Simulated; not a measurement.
YS: enthalpy against pressure

YS, Fm-3m, a = 5.526 Å. The structure is a COD entry; whether it is the stable form wasn't checked. The program: r2SCAN, PAW, 500 eV, Γ-centred 14×14×14 mesh on 2 atoms, Gaussian smearing 0.10 eV; no spin polarisation. Cell and atoms are relaxed at each pressure, and no other structure is tried, so the rows at high pressure may lie past a change of phase. y is the enthalpy over the state at zero pressure; there V0 = 21.095 Å³/atom. The pressures are the targets, met within 0.07 GPa.

```
P (GPa) y (eV/atom)
   -1.0      -0.1323
    0.0       0.0000
    1.0       0.1310
    4.0       0.5167
   12.0       1.5002
   25.0       2.9926
   50.0            ?
   90.0       9.3635
```

Fit y = c1 P + c2 P² + c3 P³ to the other rows, say what c1 and c2 mean, and predict the missing value.

Least squares on the rows shown. y = 0.13079 P − 0.00050035 P² + 2.2567×10⁻⁶ P³. Since dH/dP = V, c1 is V0: 0.13079 eV/GPa × 160.2 = 20.953 Å³ against 21.095; c2 = −V0/(2B0) gives B0 = 131 GPa, where a Birch–Murnaghan fit to the volumes of the same runs (not shown) gives 100 GPa: a cubic over this range folds the higher terms into c2. Above P = −c2/(3 c3) = 74 GPa the cubic's slope, the volume, would rise with pressure, so the form fails there. At P = 50.0 the fit asked for gives 5.5707 eV/atom. The run gave 5.6119 eV/atom, so the fit is 0.0412 eV/atom too low, 0.43 % of the span of the series, against an rms of 0.0009 eV/atom on the fitted rows. With a term in P⁴ added, a fit to the same known rows predicts 5.6482 eV/atom, which misses by about as much or more on the other side: the known rows don't fix the higher terms.

The cell has an odd number of electrons and ran without spin polarisation, so a magnetic or disproportionated state may lie lower.

Run times: 8 of the runs behind this (inputs of 2 atoms) needed 12 to 38 s of wall time each (median 21 s), on one thread of Arm Neoverse V1 or Arm Neoverse V2. Among them: r2SCAN cell relaxation, 38 s. Launch command: `dft run input.yaml --threads 1 --pin off --max-ram 2560MiB --backend cpu --events-out ev --progress --plain --runs-dir out`. The hosts were shared, and the program was a development build.
